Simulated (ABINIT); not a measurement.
Input of an ABINIT 10.8.3 (patched build) run:

The input run.abi:

```
# Pseudopotentials
pp_dirpath "./"
pseudos "Gd.LDA_PW-JTH.xml, Ag.LDA_PW-JTH.xml"

# Structure
acell 3*1.0
rprim
     7.0825523146     0.0000000000     0.0000000000
     0.0000000000     7.0825523146     0.0000000000
     0.0000000000     0.0000000000     7.0825523146
ntypat 2
znucl 64 47
natom 2
typat 1 2
xred
     0.5000000000     0.5000000000     0.5000000000
     0.0000000000     0.0000000000     0.0000000000
chkprim 0
chksymtnons 0
tolsym 1.0e-6

# Plane-wave basis
ecut 16.0
pawecutdg 32.0

# k points
kptopt 1
ngkpt 5 5 5
nshiftk 1
shiftk 0.0 0.0 0.0

# Exchange and correlation
ixc 7

# Bands and occupations
nband 24
occopt 3
tsmear 0.00183747

# Spin
nsppol 2
spinat
     0.0000000000     0.0000000000     7.0000000000
     0.0000000000     0.0000000000     0.0000000000

# DFT+U
usepawu 1
lpawu 3 2
upawu 8.0 5.3 eV
jpawu 0.5 0.5 eV

# SCF cycle
nstep 100
tolvrs 1.0e-9

# Output
iomode 3
prtwf 0
prtden 0
prteig 0
prtebands 0
enunit 1
```

Potentials or basis: JTH PAW LDA v2.0.

Run with:

```console
$ abinit run.abi > log 2>&1
```

Task: Predict the net moment.

Result: 7.50 μB per cell.

Task: Estimate the band gap on the k mesh.

Result: None (metal or under the smearing width).

Task: Predict the pressure.

Result: -7.6 GPa.

Task: Estimate the site moments.

Result: Gd +7.18; Ag +0.01 μB.

Eigenvalues of the final occupation matrices:
| site | spin | trace | eigenvalues |
| --- | --- | --- | --- |
| atom 1 | 1 | 6.94 | 0.99 0.99 0.99 0.99 0.99 0.99 0.99 |
| atom 1 | 2 | 0.01 | 0.00 0.00 0.00 0.00 0.00 0.00 0.00 |
| atom 2 | 1 | 4.58 | 0.91 0.91 0.91 0.93 0.93 |
| atom 2 | 2 | 4.58 | 0.91 0.91 0.91 0.92 0.92 |

Caveat: spin-orbit coupling is left out, which moves the levels of the heavy elements. The state reached can hang on the start; a lower one may exist.

Cost: the LDA+U single point behind this (2 atoms in its input) took 37 s on one thread of Intel Xeon Platinum 8488C (Sapphire Rapids). The host was shared with other jobs.
